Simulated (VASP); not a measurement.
# TaSe2 (P-3m1) in VASP: notebook, part 2 of 2

VASP 6.6.1. Earlier steps stand in the parts before.

## 4. Relaxation of cell and atoms, PBEsol+rVV10

INCAR reads:

```
SYSTEM = TaSe2
ALGO = Normal
BPARAM = 20.0
CPARAM = 0.0093
EDIFF = 1E-6
EDIFFG = -0.005
ENCUT = 600
GGA = PS
IBRION = 2
ISIF = 3
ISMEAR = -1
IVDW_NL = 2
LASPH = .TRUE.
LCHARG = .FALSE.
LREAL = .FALSE.
LUSE_VDW = .TRUE.
LWAVE = .FALSE.
NELM = 80
NSW = 40
PREC = Accurate
SIGMA = 0.05
```

KPOINTS reads:

```
k-points
0
G
  9 9 4
  0 0 0
```

POSCAR reads:

```
TaSe2
1.0
    3.5098476785      0.0000000000      0.0000000000
   -1.7549238393      3.0396172530      0.0000000000
    0.0000000000      0.0000000000      6.5995988500
Ta Se
1 2
Direct
    0.0000000000      0.0000000000      0.0000000000
    0.3333333333      0.6666666667      0.2466072700
    0.6666666667      0.3333333333      0.7533927300
```

Started as:

```console
$ cat potpaw_PBE.64/Ta_pv/POTCAR potpaw_PBE.64/Se/POTCAR > POTCAR
$ mpirun -np 1 vasp_std > vasp.out
```

Hardware: 1 thread of AMD EPYC 9R45 (Zen 5), shared host.

It converged, with:

- Free energy: -22.4874 eV
- Relaxed volume: 20.92 Å³/atom
- Relaxed cell: a = 3.416 Å, b = 3.416 Å, c = 6.210 Å, α = 90.00°, β = 90.00°, γ = 120.00°
- Space group after relaxing (to 0.05 Å): P-3m1 (No. 164)
- Energy gained by relaxing: 27.6 meV/atom
- Ionic steps: 40
- Pressure after relaxing: 0.0 GPa
- Band gap on the k mesh: none (metal or under the smearing width)

The path:
```csv
step,energy change (eV),largest force (eV/Å),pressure (GPa),volume (Å³)
1,0.0000,0.0960,-2.76,70.41
2,-0.0153,0.8322,3.19,66.36
3,-0.0267,0.5297,0.69,67.92
4,-0.0502,0.1893,0.02,67.02
5,-0.0507,0.1305,-0.06,66.87
6,-0.0542,0.0993,-0.33,66.74
7,-0.0621,0.0094,-1.09,66.36
8,-0.0673,0.1679,-2.44,65.57
9,-0.0679,0.1641,-2.41,65.50
10,-0.0696,0.1521,-2.31,65.29
11,-0.0725,0.1282,-2.08,64.88
12,-0.0761,0.0820,-1.58,64.05
13,-0.0727,0.0038,-0.40,62.40
14,-0.0769,0.0502,-1.27,63.63
15,-0.0781,0.0251,-1.06,63.58
16,-0.0806,0.0519,-0.40,63.40
17,-0.0798,0.2101,0.93,63.05
18,-0.0812,0.1153,0.12,63.26
19,-0.0817,0.0949,0.06,63.27
20,-0.0824,0.0334,-0.15,63.29
21,-0.0824,0.0142,-0.21,63.30
22,-0.0825,0.0243,-0.11,63.22
23,-0.0825,0.0395,0.09,63.10
24,-0.0825,0.0348,0.06,63.13
25,-0.0825,0.0304,0.00,63.17
26,-0.0825,0.0323,0.00,63.16
27,-0.0825,0.0336,0.02,63.15
28,-0.0826,0.0274,0.01,63.13
29,-0.0827,0.0087,-0.05,63.06
30,-0.0827,0.0285,-0.16,62.94
31,-0.0827,0.0117,-0.07,63.00
32,-0.0827,0.0091,-0.06,62.96
33,-0.0828,0.0004,0.04,62.85
34,-0.0828,0.0179,0.24,62.63
35,-0.0829,0.0100,0.17,62.73
36,-0.0829,0.0034,0.12,62.73
37,-0.0829,0.0086,0.03,62.71
38,-0.0829,0.0088,0.02,62.71
39,-0.0829,0.0070,0.04,62.72
40,-0.0829,0.0016,0.03,62.75
```

Final structure:
```yaml
crystal:
  lattice:
    - [3.41582, 0.00000, 0.00000]
    - [-1.70791, 2.95819, 0.00000]
    - [0.00000, 0.00000, 6.20984]
  atoms:
    - { symbol: Ta, position: [0.00000, 0.00000, 0.00000] }
    - { symbol: Se, position: [0.33333, 0.66667, 0.26928] }
    - { symbol: Se, position: [0.66667, 0.33333, 0.73072] }
```

Levels at points of the mesh, in eV from the Fermi level:
| k point | band 8 | band 9 | band 10 | band 11 | band 12 | band 13 | band 14 | band 15 |
| --- | --- | --- | --- | --- | --- | --- | --- | --- |
| (0.00, 0.00, 0.00) | -3.02 | -0.87 | -0.44 | 0.18 | 0.18 | 0.27 | 0.27 | 3.75 |
| (0.00, 0.00, 0.50) | -2.97 | -2.97 | -0.06 | -0.06 | 0.24 | 0.24 | 0.75 | 4.27 |

Caveat: the PAW data sets were made with another functional, which shifts forces and pressure a little. The run has no spin-orbit coupling, so splittings on Ta are missing.

## 5. Relaxation of cell and atoms, RPBE+D3

INCAR reads:

```
PREC     = Accurate       # precision mode
ENCUT    = 600            # plane-wave cutoff, eV
EDIFF    = 1E-6           # SCF threshold, eV
ISMEAR   = -1             # smearing method
SIGMA    = 0.05           # smearing width, eV
LREAL    = False          # projectors in reciprocal space
LASPH    = True           # aspherical terms in the spheres
NELM     = 80             # most SCF steps
ALGO     = Normal         # electronic algorithm
ISIF     = 3              # what is computed and relaxed
LWAVE    = False          # write WAVECAR
LCHARG   = False          # write CHGCAR
GGA      = RP             # functional
IVDW     = 11             # dispersion correction
IBRION   = 2              # ionic algorithm
NSW      = 60             # ionic steps
EDIFFG   = -0.02          # ionic threshold
```

KPOINTS reads:

```
Automatic mesh
0
Gamma
  9 9 4
```

POSCAR is that of step 4.

Started as:

```console
$ cat potpaw_PBE.64/Ta_pv/POTCAR potpaw_PBE.64/Se/POTCAR > POTCAR
$ mpirun -np 1 vasp_std > vasp.out
```

Hardware: 1 thread of AMD EPYC 9R45 (Zen 5), shared host.

It converged, with:

```
Free energy                            : -21.3445 eV
Relaxed volume                         : 22.37 Å³/atom
Relaxed cell                           : a = 3.501 Å, b = 3.501 Å, c = 6.320 Å, α = 90.00°, β = 90.00°, γ = 120.00°
Space group after relaxing (to 0.05 Å) : P-3m1 (No. 164)
Energy gained by relaxing              : 10.8 meV/atom
Ionic steps                            : 10
Pressure after relaxing                : 0.0 GPa
Largest force after relaxing           : 0.007 eV/Å
Band gap on the k mesh                 : none (metal or under the smearing width)
Dispersion energy per atom             : -0.460 eV
```

Forces in eV/Å, atoms in the order of the input:
```
Ta   0.000  0.000  0.000
Se   0.000  0.000  0.007
Se   0.000  0.000 -0.007
```

Stress tensor (GPa, compression positive):
```
-0.09  0.00  0.00
 0.00 -0.09  0.00
 0.00  0.00  0.06
```

The path:
| step | energy change (eV) | largest force (eV/Å) | pressure (GPa) | volume (Å³) |
| --- | --- | --- | --- | --- |
| 1 | 0.0000 | 0.4609 | 1.04 | 70.41 |
| 2 | 0.0028 | 0.2040 | -2.59 | 71.97 |
| 3 | -0.0072 | 0.1486 | -0.68 | 71.11 |
| 4 | -0.0122 | 0.1221 | -0.48 | 70.49 |
| 5 | -0.0186 | 0.0569 | 0.07 | 68.89 |
| 6 | -0.0237 | 0.0545 | 0.07 | 68.50 |
| 7 | -0.0320 | 0.0464 | 0.13 | 67.30 |
| 8 | -0.0322 | 0.0428 | 0.14 | 67.04 |
| 9 | -0.0318 | 0.0816 | -0.54 | 67.24 |
| 10 | -0.0323 | 0.0072 | -0.04 | 67.10 |

Final structure:
```
Ta Se
1.0
     3.50125    0.00000    0.00000
    -1.75063    3.03217    0.00000
     0.00000    0.00000    6.32043
Ta Se
1 2
Direct
  0.00000 0.00000 0.00000
  0.33333 0.66667 0.26171
  0.66667 0.33333 0.73829
```

Levels at points of the mesh, in eV from the Fermi level:
```
           k point  band 9  band 10  band 11  band 12  band 13  band 14  band 15
(0.00, 0.00, 0.00)   -0.99    -0.14    -0.09    -0.09     0.20     0.20     3.66
(0.00, 0.00, 0.50)   -3.09    -0.27    -0.27     0.18     0.18     0.73     4.05
```

Caveat: the PAW data sets were made with another functional, which shifts forces and pressure a little.

## 6. The runs side by side

```tsv
task	level	cell	cutoff (eV)	smearing	gap on the mesh (eV)	pressure (GPa)	relaxed volume (Å³/atom)	largest force (eV/Å)
single point	PBE	as given	520	gaussian 0.028 eV	none	1.4	-	0.34
relaxation of cell and atoms	PBEsol+D4	relaxed	600	fermi-dirac 0.05 eV	none	-0.1	20.51	0.02
relaxation of cell and atoms	PBEsol+rVV10	relaxed	600	fermi-dirac 0.05 eV	none	0.0	20.92	-
relaxation of cell and atoms	RPBE+D3	relaxed	600	fermi-dirac 0.05 eV	none	0.0	22.37	0.01
```

Alike in all rows: potentials or basis VASP PAW PBE potentials, release 64 (Ta_pv, Se); no spin polarisation; k mesh 9 × 9 × 4.

Caveats: the PAW data sets were made with another functional, which shifts forces and pressure a little (some runs); this functional lacks dispersion, which binds the layers, so the pressure and a relaxed spacing across them are unreliable (some runs).

Absolute energies hang on the potentials; compare differences alone.
